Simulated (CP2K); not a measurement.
**Mg2Ge under changes of volume**

One of the cells (21.621 Å³/atom); the others are scaled copies at fixed shape and fractional positions:

```
Ge Mg
1.0
     4.50993    0.00000    0.00000
     2.25496    3.90571    0.00000
     2.25496    1.30190    3.68234
Ge Mg
1 2
Cartesian
  0.0000 0.0000 0.0000
  6.7649 3.9057 2.7618
  2.2550 1.3019 0.9206
```

```yaml
Program: CP2K 2026.2
Functional: PBEsol
Potentials_or_basis: POTENTIAL_UZH Ge GTH-PBE-q4, Mg GTH-PBE-q10; TZVP-MOLOPT-PBE-GTH basis
Density_cutoff: 19048 eV
k_mesh: 7 × 7 × 7
Occupations: fermi-dirac, width 0.05 eV
Spin: no spin polarisation
```

| volume (Å³/atom) | energy over the lowest point (meV/atom) | pressure (GPa) | gap on the mesh (eV) |
| --- | --- | --- | --- |
| 20.324 | 32.82 | 5.8 | 0.41 |
| 20.756 | 20.77 | 4.3 | 0.44 |
| 21.188 | 10.91 | 3.0 | 0.47 |
| 21.621 | 4.36 | 1.9 | 0.49 |
| 22.053 | ? | ? | ? |
| 22.486 | 0.00 | -0.2 | 0.44 |
| 22.918 | 1.65 | -1.0 | 0.40 |

Question: What does the run at 22.053 Å³/atom give?

Answer: Energy over the lowest point 0.82 meV/atom; pressure 0.8 GPa; gap on the mesh 0.48 eV.

Worked out: A Birch-Murnaghan fit of order 3 (a polynomial in V^(-2/3)) to the other rows has its minimum at 22.41 Å³/atom with B0 = V·E''(V) = 53 GPa (rough, since the energies scatter). It gives 0.73 meV/atom at 22.053 Å³/atom, against the run's 0.82, and -dE/dV = 0.9 GPa, against 0.8. A parabola through the other rows of the gap, of slope -0.97 eV per unit of ln V there, gives 0.47 eV, against the run's 0.48.

Energies are extrapolated to zero smearing.

Caveats: the potentials were made for another functional, which shifts forces and pressure; an odd mesh through Γ misses points on the zone boundary, where band edges often lie; the basis of atomic orbitals isn't converged, which shifts pressures, moduli and gaps. Spin-orbit coupling on Ge is left out.

Run times: 7 timed runs behind this (PBEsol single point; inputs of 3 atoms) took 34 to 39 s of wall time each (median 37 s), on one thread of Intel Xeon 6975P-C (Granite Rapids). Launch command: `OMP_NUM_THREADS=1 cp2k.psmp -i mg2ge_eos.inp -o mg2ge_eos.out`. The hosts were shared, so the times are rough.
